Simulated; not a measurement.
A plane-wave DFT run (scalar-relativistic PAW potentials unless the input names others): input and command.

```yaml
crystal:
  lattice:
    - [0.0, 4.3177500952, 4.3177500952]
    - [4.3177500952, 0.0, 4.3177500952]
    - [4.3177500952, 4.3177500952, 0.0]
  atoms:
    - { symbol: Ti, position: [0.8563071924, 0.3812309359, 0.3812309359], spin: 2.0 }
    - { symbol: Ti, position: [0.3812309359, 0.3812309359, 0.3812309359] }
    - { symbol: Ti, position: [0.3812309359, 0.3812309359, 0.8563071924] }
    - { symbol: Ti, position: [0.8687690641, 0.3936928076, 0.8687690641] }
    - { symbol: Ti, position: [0.8687690641, 0.8687690641, 0.8687690641] }
    - { symbol: Ti, position: [0.3936928076, 0.8687690641, 0.8687690641] }
    - { symbol: Ti, position: [0.8687690641, 0.8687690641, 0.3936928076] }
    - { symbol: Ti, position: [0.3812309359, 0.8563071924, 0.3812309359] }
    - { symbol: C, position: [0.625, 0.625, 0.625] }
    - { symbol: C, position: [0.125, 0.625, 0.625] }
    - { symbol: C, position: [0.625, 0.625, 0.125] }
    - { symbol: C, position: [0.625, 0.125, 0.625] }
basis:
  ecutwfc: 420
kpoints:
  mp_grid: { grid: [8, 8, 8] }
hamiltonian:
  xc: pbe
scf:
  occupations: { method: gaussian, width: 0.1 }
  max_iter: 80
output:
  forces: true
  eigenvalues: true
  stress: true
```

```bash
dft run input.yaml --threads 2 --pin off --max-ram 5120MiB --backend cpu --events-out ev --progress --plain --runs-dir out
```

Question: What is wrong with this input?

Answer: The program refuses it, because of a moment without spin polarisation (crystal.atoms[0].spin: not typed → 2.0). Without that key it is accepted.

Abridged log:
```
Error: inconsistent input (magnetization.spin_polarized): false but per-atom `spin:`, `per_species`, `initial_magnetization`, `magnetic_field`, or `spin_locking` is set
```